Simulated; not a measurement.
CaIn: what changed settings do

All trials start from this input:

```yaml
crystal:
  lattice:
    - [3.84336532, 0.0, 0.0]
    - [0.0, 3.84336532, 0.0]
    - [0.0, 0.0, 3.84336532]
  atoms:
    - { symbol: Ca, position: [0.0, 0.0, 0.0] }
    - { symbol: In, position: [0.5, 0.5, 0.5] }
basis:
  ecutwfc: 420
kpoints:
  mp_grid: { grid: [4, 4, 4] }
hamiltonian:
  xc: pbe
scf:
  occupations: { method: gaussian, width: 0.1 }
output:
  forces: true
  stress: true
  eigenvalues: true
```

Command:

```bash
dft run input.yaml --threads 1 --pin off --max-ram 1331MiB --backend cpu --events-out ev --progress --plain --runs-dir out
```

The run converges in 6 SCF iterations on 10 irreducible k-points: pressure 0.88 GPa, no gap.

These settings were drawn at random to show what each does; none of the numbers is a converged property of the crystal. Each trial's input is given as a difference from the reference's; energies are extrapolated to zero smearing where there is one, and pressure is positive in compression.

Question: Trial 1 (volume scaled):

```diff
 crystal:
   lattice:
-    - [3.84336532, 0.0, 0.0]
-    - [0.0, 3.84336532, 0.0]
-    - [0.0, 0.0, 3.84336532]
+    - [3.9794158612, 0.0, 0.0]
+    - [0.0, 3.9794158612, 0.0]
+    - [0.0, 0.0, 3.9794158612]
   atoms:
-    - { symbol: Ca, position: [0.0, 0.0, 0.0] }
+    - { symbol: Ca, position: [0.0, 0.0, 0.0], spin: 4.0 }
 basis:
+  ecutrho_ratio: 3
 scf:
+  lower_state_search: "off"
 output:
+  populations: true
+magnetization:
+  spin_polarized: true
```

What does the program give?

Answer: The run converges in 16 SCF iterations on 10 irreducible k-points: energy 16.4 meV per atom above the reference, pressure -2.34 GPa, no gap, cell moment 0.00 μB. It warns that the density cutoff lies under the recommended one; that the starting moments were lost.

Question: Trial 2:

```diff
 scf:
-  occupations: { method: gaussian, width: 0.1 }
+  occupations: { method: fermi_dirac, width: 0.026 }
+  mixing: { algorithm: anderson, ndim: 4, preconditioner: local_kerker }
+  max_iter: 64
```

What happens?

Answer: The run converges in 6 SCF iterations on 10 irreducible k-points: energy 0.17 meV per atom below the reference, pressure 0.91 GPa, no gap.

Question: Trial 3:

```diff
 basis:
-  ecutwfc: 420
+  ecutrho_ratio: 3
+  precision: f64
 kpoints:
-  mp_grid: { grid: [4, 4, 4] }
+  mp_grid: { grid: [1, 1, 1] }
+dielectric:
+  field_mesh: kpoints
```

What does the program give?

Answer: The program refuses the input.

Next try, with these keys changed back:

```diff
-dielectric:
-  field_mesh: kpoints
```

The run converges in 12 SCF iterations on 1 irreducible k-point: energy 2.80 eV per atom above the reference, pressure -6.60 GPa, no gap. It warns that the density cutoff lies under the recommended one.

Question: Trial 4:

```diff
 basis:
+  ecutrho_ratio: 3
 kpoints:
-  mp_grid: { grid: [4, 4, 4] }
+  mp_grid: { grid: [2, 2, 2] }
 hamiltonian:
-  xc: pbe
+  xc: pbesol
+  dispersion: d3bj
 scf:
+  eigensolver: { real_solve: false }
+  max_iter: 90
+relax:
+  adjacent_minimum: "off"
+  f_tol: 0.009
+  max_steps: 30
+  cell: { fix: [shape] }
```

How does this run end?

Answer: The relaxation ends after 4 steps and 20 SCF iterations, 37.9 meV per atom in free energy under its start, at 25.76 Å³/atom: pressure -0.04 GPa, no gap. It warns that the density cutoff lies under the recommended one.

Question: Trial 5:

```diff
 basis:
-  ecutwfc: 420
+  ecutwfc: 180
 kpoints:
-  mp_grid: { grid: [4, 4, 4] }
+  mp_grid: { grid: [1, 1, 1], shift: [0.5, 0.5, 0.5] }
 hamiltonian:
+  hubbard: { sites: [{ species: In, l: d, u_eff: 1.0 }] }
+md:
+  timestep: 2.0
+  n_steps: 6
+  ensemble: nvt_langevin
+  temperature: 600
+  initial_velocities: maxwell_boltzmann
+  seed: 93
```

How does this run end?

Answer: The trajectory runs its 6 steps, with temperatures 300, 225, 245, 340, 301, 343, 354 K; at its end: pressure 25.97 GPa (unreliable at so low a cutoff), largest force 0.278 eV/Å (unreliable too), no gap. It warns that the cutoff lies under the recommended one, 420 eV for these potentials; that the SCF threshold is loose for the stress. Under a U the state reached may not be the lowest.

Question: Trial 6:

```diff
 basis:
-  ecutwfc: 420
+  ecutwfc: 280
 hamiltonian:
-  xc: pbe
+  xc: lda
+  dispersion: none
 scf:
-  occupations: { method: gaussian, width: 0.1 }
+  occupations: { method: fermi_dirac, width: 0.0057 }
```

How does this run end?

Answer: The run converges in 6 SCF iterations on 10 irreducible k-points: pressure -2.68 GPa, no gap. It warns that the cutoff lies under the recommended one, 420 eV for these potentials.

Question: Trial 7 (one atom moved):

```diff
 crystal:
   atoms:
-    - { symbol: In, position: [0.5, 0.5, 0.5] }
+    - { symbol: In, position: [0.5520377282, 0.5, 0.5] }
 hamiltonian:
-  xc: pbe
+  xc: pbesol
 output:
+  dos: { projected: true }
```

How does this run end?

Answer: The run converges in 6 SCF iterations on 18 irreducible k-points: pressure -0.66 GPa, largest force 0.442 eV/Å, no gap.

Question: Trial 8:

```diff
 basis:
-  ecutwfc: 420
+  ecutwfc: 500
 hamiltonian:
-  xc: pbe
+  xc: r2scan
 scf:
-  occupations: { method: gaussian, width: 0.1 }
+  occupations: { method: fermi_dirac, width: "100 K" }
```

What does the program give?

Answer: The run converges in 6 SCF iterations on 10 irreducible k-points: pressure 0.32 GPa, no gap.

Wall times with 2 atoms in the input, where recorded: LDA single point, 1.3 s; PBE single point (4 runs), 1 to 5.6 s each; PBEsol single point, 4.4 s; r2SCAN single point, 4.5 s; PBEsol+D3(BJ) cell relaxation, 5.8 s; PBE+U dynamics run, 6.6 s. They ran on one thread (processor not recorded). This isn't a like-for-like benchmark. The program was a development build.
